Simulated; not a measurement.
## LaLu3Al8Si8: frames of a relaxation, 1 La, 3 Lu on the 4 sites of La, cell and atoms relaxed

Computed with a plane-wave PAW code (scalar-relativistic, PAW set soft_2): PBEsol, no spin polarisation, 420 eV cutoff, k-mesh 4×3×3.

Positions in Å and forces in eV/Å; free energies count from the last frame, each frame in a plane-wave basis chosen at its own cell.

```
20
Lattice="0.000 0.000 6.454 -8.346 0.000 0.000 4.173 -7.228 0.000" Properties=species:S:1:pos:R:3:forces:R:3 pbc="T T T" step=1 dE=1.056eV
Al   -2.085   -1.157    4.108    0.296   -0.627    0.938
Al   -0.001   -4.835    4.131    0.175    0.287    0.745
Al   -6.278   -1.204    4.084    0.128   -0.119    1.431
Al   -4.179   -4.822    4.096    0.179    0.071    1.313
Al   -0.016   -2.392    2.323   -0.095   -0.306   -0.710
Al    2.087   -6.015    2.341    0.024    0.007   -0.978
Al   -4.178   -2.408    2.305    0.014   -0.128   -0.614
Al   -2.077   -6.015    2.364   -0.282   -0.036   -1.169
Lu   -2.099   -3.624    0.003    0.052    0.030   -0.012
La    0.033   -7.221    0.022   -0.339   -0.159   -0.156
Lu   -6.228   -3.641   -0.003   -0.113    0.109   -0.042
Lu   -4.162   -7.212   -0.032    0.023   -0.087    0.193
Si   -2.083   -1.204    1.741    0.383   -0.161   -1.356
Si   -0.006   -4.827    1.732    0.054    0.628   -1.024
Si   -6.293   -1.241    1.757   -0.065    0.198   -1.823
Si   -4.201   -4.811    1.768    0.352   -0.139   -2.229
Si    0.020   -2.414    4.707   -0.238   -0.011    1.737
Si    2.108   -6.054    4.710    0.238    0.700    1.384
Si   -4.147   -2.401    4.711   -0.207   -0.425    1.054
Si   -2.065   -6.025    4.725   -0.578    0.167    1.318
```

```
20
Lattice="0.001 0.001 6.497 -8.339 -0.002 -0.001 4.168 -7.218 0.000" Properties=species:S:1:pos:R:3:forces:R:3 pbc="T T T" step=5 dE=0.000eV
Al   -2.057   -1.218    4.217   -0.004    0.002    0.001
Al    0.002   -4.785    4.217    0.000   -0.005    0.000
Al   -6.276   -1.219    4.217    0.004    0.003    0.001
Al   -4.168   -4.814    4.082    0.000    0.000    0.006
Al    0.003   -2.406    2.410    0.000    0.000   -0.005
Al    2.111   -6.002    2.275   -0.004   -0.002    0.000
Al   -4.167   -2.436    2.275    0.000    0.005   -0.001
Al   -2.107   -6.002    2.275    0.004   -0.003   -0.001
Lu   -2.083   -3.611   -0.003    0.000    0.000    0.000
La    0.002   -7.219   -0.003   -0.002   -0.001   -0.001
Lu   -6.252   -3.611   -0.003    0.000    0.000    0.000
Lu   -4.168   -7.220   -0.003    0.000    0.000    0.000
Si   -2.033   -1.232    1.683   -0.001    0.001   -0.002
Si    0.002   -4.757    1.683    0.000   -0.001   -0.002
Si   -6.300   -1.233    1.683    0.001    0.001   -0.002
Si   -4.168   -4.814    1.542    0.000    0.000    0.002
Si    0.003   -2.407    4.950    0.000    0.000   -0.002
Si    2.136   -5.987    4.810   -0.001    0.000    0.001
Si   -4.167   -2.464    4.809    0.000    0.002    0.002
Si   -2.132   -5.988    4.809    0.001   -0.001    0.002
```

The PBEsol cell relaxation behind this (20 atoms in its input) needed 1.7 min on 8 threads of Intel Xeon, with a peak memory of 2 GiB. The command was `dft run input.yaml --threads 8 --pin off --max-ram 14336MiB --backend cpu --events-out ev --progress --plain --runs-dir out`. The host was shared with other jobs. The program was a development build.
